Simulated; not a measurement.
**BaN₂: levels along high-symmetry lines**

```yaml
crystal:
  lattice:
    - [3.58725, -2.19815, 0.00000]
    - [3.58725, 2.19815, 0.00000]
    - [-1.85853, 0.00000, 6.99667]
  atoms:
    - { symbol: Ba, position: [0.79960, 0.20040, 0.25000] }
    - { symbol: Ba, position: [0.20040, 0.79960, 0.75000] }
    - { symbol: N, position: [0.15070, 0.44330, 0.04540] }
    - { symbol: N, position: [0.55670, 0.84930, 0.45460] }
    - { symbol: N, position: [0.84930, 0.55670, 0.95460] }
    - { symbol: N, position: [0.44330, 0.15070, 0.54540] }
```

Atoms are numbered in the order listed.

The cell is a measured one (Crystallography Open Database entry 4327589); the temperature and pressure of the measurement aren't taken into account, and nothing was relaxed.

No spin–orbit coupling, which matters for the heavy atoms here.

These are results of an electronic-structure code, DFT, PBE, all-electron LAPW, scalar-relativistic, not measurements.

Sampling and basis: a Γ-centred 7×7×4 k mesh, Fermi–Dirac smearing of 0.03 eV, basis error target 1 meV/atom, no spin polarisation.

Points in fractions of the reciprocal vectors of this cell: Γ (0, 0, 0), C (-0.35, 0.35, 0), C2 (-0.65, -0.35, 0), Y2 (-0.5, -0.5, 0), M2 (-0.5, -0.5, 0.5), D (-0.675, -0.325, 0.5), D2 (-0.325, 0.325, 0.5), A (0, 0, 0.5). The path joins them by straight lines in the order Γ–C–C2–Y2–Γ–M2–D–D2–A; legs that retrace an earlier one aren't tabulated. Energies are in eV from the Fermi level.

Is there a gap?

none: bands cross the Fermi level, a metal.

List the levels between -20 and 5 eV at the symmetry points.


Γ: -13.33, -12.91, -12.90 (×2), -12.84, -12.76, -10.19, -10.15, -7.08, -6.84, -6.71, -6.68, -6.22, -5.94, -0.74, -0.67, -0.41, 0.36, 2.50, 2.87, 3.59, 3.63, 3.90, 4.24, 4.49, 4.81
C: -13.68, -13.59, -13.49, -13.31, -13.21, -12.85, -9.82, -9.77, -7.11, -6.86, -6.72, -6.07, -5.77, -5.65, -1.00, 0.11, 0.26, 0.92, 2.91, 3.08, 4.58, 4.78, 4.86, 4.93
C2: -13.68, -13.59, -13.49, -13.31, -13.21, -12.85, -9.82, -9.77, -7.11, -6.86, -6.72, -6.07, -5.77, -5.65, -1.00, 0.11, 0.26, 0.92, 2.91, 3.08, 4.58, 4.78, 4.86, 4.93
Y2: -13.81, -13.48, -13.48, -13.31, -12.94, -12.77, -10.06, -10.03, -7.16, -6.59, -6.49, -6.22, -5.98, -5.68, -2.23, 0.27, 0.94, 0.96, 2.49, 4.23, 4.41
M2: -13.48 (×2), -13.27 (×2), -13.23 (×2), -9.93 (×2), -6.84 (×2), -6.54 (×2), -5.70 (×2), -1.23 (×2), 0.89 (×2), 3.70 (×2), 4.55 (×2)
D: -13.76 (×2), -13.27 (×2), -13.00 (×2), -9.87 (×2), -6.71 (×2), -6.54 (×2), -5.80 (×2), -0.14 (×2), 0.11 (×2), 3.33 (×2), 4.36 (×2)
D2: -13.76 (×2), -13.27 (×2), -13.00 (×2), -9.87 (×2), -6.71 (×2), -6.54 (×2), -5.80 (×2), -0.14 (×2), 0.11 (×2), 3.33 (×2), 4.36 (×2)
A: -13.12 (×2), -12.91 (×2), -12.79 (×2), -10.16 (×2), -7.12 (×2), -6.67 (×2), -5.93 (×2), -0.46 (×2), -0.33 (×2), 2.33 (×2), 3.45 (×2), 4.70 (×2)

Time and hardware: the run behind this (6 atoms in its input) took 8.8 min of wall time on 2 threads (processor not recorded). The program was a development build.
